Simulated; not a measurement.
**AlRh under changes of volume**

One of the cells (13.196 Å³/atom); the others are scaled copies at fixed shape and fractional positions:

```
CELL_PARAMETERS angstrom
2.97732 0.00000 0.00000
0.00000 2.97732 0.00000
0.00000 0.00000 2.97732
ATOMIC_POSITIONS crystal
Rh 0.51910 0.52002 0.49432
Al 0.99139 0.00747 0.98565
```

The cell comes from a database or a generator and needn't be the stable form of this composition.

| Quantity | Value |
| --- | --- |
| Program | unnamed code |
| Functional | PBE |
| Potentials or basis | built-in PAW |
| Cutoff | 420 eV (not typed: the program's choice for these potentials) |
| k mesh | 7 × 7 × 7 |
| Occupations | methfessel-paxton, width 0.2 eV |
| Spin | spin-orbit coupling, no magnetisation |

| volume (Å³/atom) | energy over the lowest point (meV/atom) | pressure (GPa) | largest force (eV/Å) |
| --- | --- | --- | --- |
| 12.404 | 68.84 | 20.9 | 0.791 |
| 12.668 | 39.11 | 15.2 | 0.732 |
| 12.932 | ? | ? | ? |
| 13.196 | 5.55 | 5.4 | 0.624 |
| 13.460 | 0.00 | 1.3 | 0.575 |
| 13.724 | 0.96 | -2.5 | 0.528 |
| 13.988 | 7.75 | -5.8 | 0.484 |

Question: What does the run at 12.932 Å³/atom give?

Answer: Energy over the lowest point 18.31 meV/atom; pressure 10.0 GPa; largest force 0.677 eV/Å.

Worked out: A Birch-Murnaghan fit of order 3 (a polynomial in V^(-2/3)) to the other rows has its minimum at 13.55 Å³/atom with B0 = V·E''(V) = 195 GPa and B' = 4.4 at fixed shape and positions, which overstates the stiffness. It gives 18.31 meV/atom at 12.932 Å³/atom, against the run's 18.31, and -dE/dV = 10.1 GPa, against 10.0.

Energies are extrapolated to zero smearing.

Run times: 7 timed runs behind this (PBE single point with spin-orbit coupling; inputs of 2 atoms) needed 10 to 12 s of wall time each (median 10 s), on 2 threads of Intel Xeon Platinum 8259CL (Skylake/Cascade Lake). Launch command: `dft run input.yaml --threads 2 --pin off --max-ram 5632MiB --backend cpu --events-out ev --progress --plain --runs-dir out`. The hosts were shared, and the program was a development build.
